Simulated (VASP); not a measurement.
Write the native input for VASP 6.6.1 that does the following.

* Task: single point
* Functional: PBEsol
* Potentials or basis: VASP PAW PBE potentials, release 64 (Mg, Te)
* Cutoff: 520 eV
* k mesh: 10 × 10 × 10
* Occupations: gaussian, width 0.05 eV
* Spin: no spin polarisation
* Dipole correction: no
* Further INCAR settings: ALGO = Fast; EDIFF = 1e-07; NBANDS = 11

The structure of MgTe lies in POSCAR:

```
MgTe
1.0
    0.0594479044      2.8867307898      2.8867307898
    2.9461786942      0.0000000000      2.9461786942
    2.9461786942      2.9461786942      0.0000000000
Mg Te
1 1
Direct
    0.0000000000      0.0000000000      0.0000000000
    0.5000000000      0.5000000000      0.5000000000
```

The cell comes from a database or a generator and needn't be the stable form of this composition.

The cell isn't the ideal one: strained and moved within a subgroup.

The input as run:

INCAR

```
  PREC = Accurate
  ENCUT = 520
  EDIFF = 1E-7
  ISMEAR = 0
  SIGMA = 0.05
  LREAL = False
  LASPH = True
  NELM = 100
  ALGO = Fast
  ISIF = 2
  LWAVE = False
  LCHARG = True
  GGA = PS
  LELF = True
  LVHAR = True
  NBANDS = 11
```

KPOINTS

```
regular mesh
0
Gamma
  10 10 10
```

Potentials or basis: VASP PAW PBE potentials, release 64 (Mg, Te).

Command:

```bash
$ cat potpaw_PBE.64/Mg/POTCAR potpaw_PBE.64/Te/POTCAR > POTCAR
$ mpirun -np 1 vasp_std > vasp.out
```

It gave:

| Item | Value |
| --- | --- |
| Pressure | 2.1 GPa |
| Band gap on the k mesh | 0.24 eV, indirect (least direct gap 2.27 eV) |

Caveat: the PAW data sets were made with another functional, which shifts forces and pressure a little; spin-orbit coupling is left out, which moves the levels of the heavy elements.

It took 37 s on 1 thread of Intel(R) Xeon(R) Platinum 8488C (Sapphire Rapids), on a shared host, peak memory 0.22 GiB.
